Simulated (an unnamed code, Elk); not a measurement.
**unnamed-code LAPW against Elk on Mo**

```
CELL_PARAMETERS angstrom
-1.57100 1.57100 1.57100
1.57100 -1.57100 1.57100
1.57100 1.57100 -1.57100
ATOMIC_POSITIONS crystal
Mo 0.00000 0.00000 0.00000
```

The cell is COD entry 9011605, as deposited and not checked against the literature; nothing was relaxed. It is an old determination, and later ones may differ.

Levels of theory: DFT, PBE, all-electron LAPW, scalar-relativistic (unnamed code); DFT, PBE, all-electron APW+lo, Dirac cores, scalar-relativistic bands (Elk 11.2.3 with local patches).

For LAPW: a Γ-centred 16×16×16 k mesh, Fermi–Dirac smearing of 0.05 eV, basis error target 1 meV/atom, no spin polarisation. Elk uses a Γ-centred 13×13×13 k mesh, Fermi–Dirac smearing of 0.0272 eV, R·Kmax = 8 on the mean sphere radius, lmax = 10.

Levels are in eV from the Fermi level of each run, named by the unnamed code's filling and matched by band index.

```tsv
quantity	unnamed code	Elk	difference
highest filled level at H (0.500, -0.500, 0.500)	-5.497	-5.665	-0.168
lowest empty level at H (0.500, -0.500, 0.500)	4.027	3.869	-0.158
third level below zero at P (0.250, 0.250, 0.250)	-2.641	-2.810	-0.169
lowest empty level at P (0.250, 0.250, 0.250)	2.472	2.308	-0.164
highest filled level at N (0.000, 0.000, 0.500)	-3.436	-3.600	-0.164
lowest empty level at N (0.000, 0.000, 0.500)	1.646	1.487	-0.159
third empty level at N (0.000, 0.000, 0.500)	2.346	2.189	-0.157
```

(1) How closely do the listed levels (all under 8 eV) agree, and where least?

Answers

(1) On average within 163 meV; the largest difference is 169 meV, for the third level below zero at P (0.250, 0.250, 0.250). Mesh, smearing or basis can differ between the runs, so the differences give a measure of numerical error and don't rank the programs.

Wall-clock times: unnamed code, 8.2 s on one thread of Intel Xeon 6975P-C (Granite Rapids). The hosts were shared, so the times are rough. The unnamed code was a development build.
